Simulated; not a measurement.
LuSb:

```xyz
2
Lattice="0.0000 3.0393 3.0393 3.0393 0.0000 3.0393 3.0393 3.0393 0.0000" Properties=species:S:1:pos:R:3 pbc="T T T"
Lu    0.0000    0.0000    0.0000
Sb    3.0393    3.0393    3.0393
```

The cell is a database's computed one.

- Program: an electronic-structure code
- Task: relaxation of cell and atoms
- Functional: PBEsol
- Dispersion: D3(BJ)-ATM
- Potentials or basis: built-in PAW
- Cutoff: 420 eV (not typed: the program's choice for these potentials)
- k mesh: 8 × 8 × 8
- Occupations: fermi-dirac, width 0.05 eV
- Spin: no spin polarisation

At the start: volume 28.08 Å³/atom.

Task: Where does the relaxation end?

Result: It ends after 5 steps and the volume is 26.01 Å³/atom (-7.4 %); space group Fm-3m (No. 225, to 0.05 Å).

Step by step:
| step | energy change (eV) | largest force (eV/Å) | volume (Å³) |
| --- | --- | --- | --- |
| 1 | 0.0000 | 0.0000 | 56.15 |
| 2 | -0.0218 | 0.0000 | 48.87 |
| 3 | -0.0670 | 0.0000 | 52.34 |
| 4 | -0.0676 | 0.0000 | 52.02 |
| 5 | -0.0666 | 0.0000 | 52.02 |

Final structure:
```
Lu Sb
1.0
     0.00000    2.96292    2.96292
     2.96292    0.00000    2.96292
     2.96292    2.96292    0.00000
Lu Sb
1 1
Direct
  0.00000 0.00000 0.00000
  0.50000 0.50000 0.50000
```

Caveat: the plane-wave basis is chosen anew once the cell has moved, so the energies of steps on either side of that aren't comparable; pairwise dispersion overbinds metals, which lowers pressure and volume; the PAW data sets come from PBE, with cores solved anew for the run's functional, which leaves a small shift of forces and pressure.

Run time: the run behind this (2 atoms in its input) needed 6.9 s (wall time) on 2 threads of AMD EPYC 7R43 (Zen 3), with a peak memory of 0.44 GiB. Command: `dft run input.yaml --threads 2 --pin off --max-ram 5632MiB --backend cpu --events-out ev --progress --plain --runs-dir out`. The host was shared, and the program was a development build.
